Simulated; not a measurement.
## Cost of a DFT run on KTiPSe5

```yaml
crystal:
  lattice:
    - [9.3023304822, -3.71403951, 0.0]
    - [9.3023304822, 3.71403951, 0.0]
    - [-0.9978262998, 0.0, 6.6769509311]
  atoms:
    - { symbol: K, position: [0.26935806, 0.26935806, 0.76743009] }
    - { symbol: K, position: [0.73064194, 0.73064194, 0.23256991] }
    - { symbol: Ti, position: [0.27668524, 0.72331476, 0.0] }
    - { symbol: Ti, position: [0.72331476, 0.27668524, 0.0] }
    - { symbol: P, position: [0.1358721, 0.1358721, 0.21192411] }
    - { symbol: P, position: [0.8641279, 0.8641279, 0.78807589] }
    - { symbol: Se, position: [0.91560609, 0.91560609, 0.11010509] }
    - { symbol: Se, position: [0.4392299, 0.4392299, 0.18056543] }
    - { symbol: Se, position: [0.67440133, 0.15352849, 0.6685573] }
    - { symbol: Se, position: [0.08439391, 0.08439391, 0.88989491] }
    - { symbol: Se, position: [0.32559867, 0.84647151, 0.3314427] }
    - { symbol: Se, position: [0.15352849, 0.67440133, 0.6685573] }
    - { symbol: Se, position: [0.5607701, 0.5607701, 0.81943457] }
    - { symbol: Se, position: [0.25276029, 0.25276029, 0.25759801] }
    - { symbol: Se, position: [0.84647151, 0.32559867, 0.3314427] }
    - { symbol: Se, position: [0.74723971, 0.74723971, 0.74240199] }
kpoints:
  mp_grid: { grid: [4, 4, 4] }
scf:
  occupations: { method: fermi_dirac, width: 0.02 }
hamiltonian:
  xc: pbe
  pseudopotentials: { kind: paw }
output:
  forces: true
  stress: true
  populations: true
  efg:
    quadrupole_moments_barn: { K: 0.0603, Ti: 0.247 }
    contact_densities: true
```

```sh
dft run input.yaml --threads 1 --pin off --max-ram 2560MiB --backend cpu --events-out ev --progress --plain --runs-dir out
```

It runs on 1 thread of Arm Neoverse V2 (aarch64; 8 cores open to the job, memory cap 2.5 GiB, no GPU), a shared host with a load of 0.4 a core.

Task: Estimate the wall time and the peak memory.

Result: About 2.2 min of wall time (2.2 min of CPU time) and 1.4 GiB. The run holds 212 valence electrons in 128 bands, about 9035 plane waves a k-point and 24 irreducible k-points, and took 9 SCF iterations. Times on a shared host vary by tens of per cent.
